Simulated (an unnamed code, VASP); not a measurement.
**Two plane-wave programs on CaSe**

```
CELL_PARAMETERS angstrom
0.00000 3.25112 3.25112
3.25112 0.00000 3.25112
3.25112 3.25112 0.00000
ATOMIC_POSITIONS crystal
Ca 0.00000 0.00000 0.00000
Se 0.25000 0.25000 0.25000
```

Alike in both runs: functional PBEsol; k mesh 6 × 6 × 6; occupations gaussian, width 0.02 eV; no spin polarisation.

The unnamed code relaxed the structure, and its values are those at the end. VASP's run is a single point on that final structure, the one shown.

|  | VASP | unnamed code |
| --- | --- | --- |
| version | VASP 6.6.1 | unnamed code |
| potentials or method | VASP PAW PBE potentials, release 64 (Ca_sv, Se) | scalar-relativistic, plane waves, PAW |
| plane-wave cutoff (eV) | 520 | 420 |
| valence electrons in the cell | 16 | 26 |

|  | VASP | unnamed code | unnamed code less VASP |
| --- | --- | --- | --- |
| gap on the k mesh at the Fermi level (eV) | 3.14 | 3.14 | 0.000 |
| least direct gap on the mesh (eV) | 3.24 | 3.24 | -0.003 |
| pressure (GPa) | 0.1 | 0.0 | -0.13 |

The two sets of potentials don't hold the same shells in valence.

Caveats: the PAW data sets were made with another functional, which shifts forces and pressure a little (VASP). A k mesh can miss the band edges.

Time and hardware:

|  | unnamed code | VASP |
| --- | --- | --- |
| wall time | 8.8 s | not given |
| run on | 1 thread | 1 core |
| processor | Arm Neoverse V1 | AMD EPYC 9R45 (Zen 5) |
| launch command | `dft run input.yaml --threads 1 --pin off --max-ram 2560MiB --backend cpu --events-out ev --progress --plain --runs-dir out` | `mpirun -np 1 vasp_std > vasp.out` |

Each time is that of a single run on a host shared with other jobs, which can slow it. The unnamed code's time covers its whole relaxation, of 4 steps. The unnamed code was a development build.
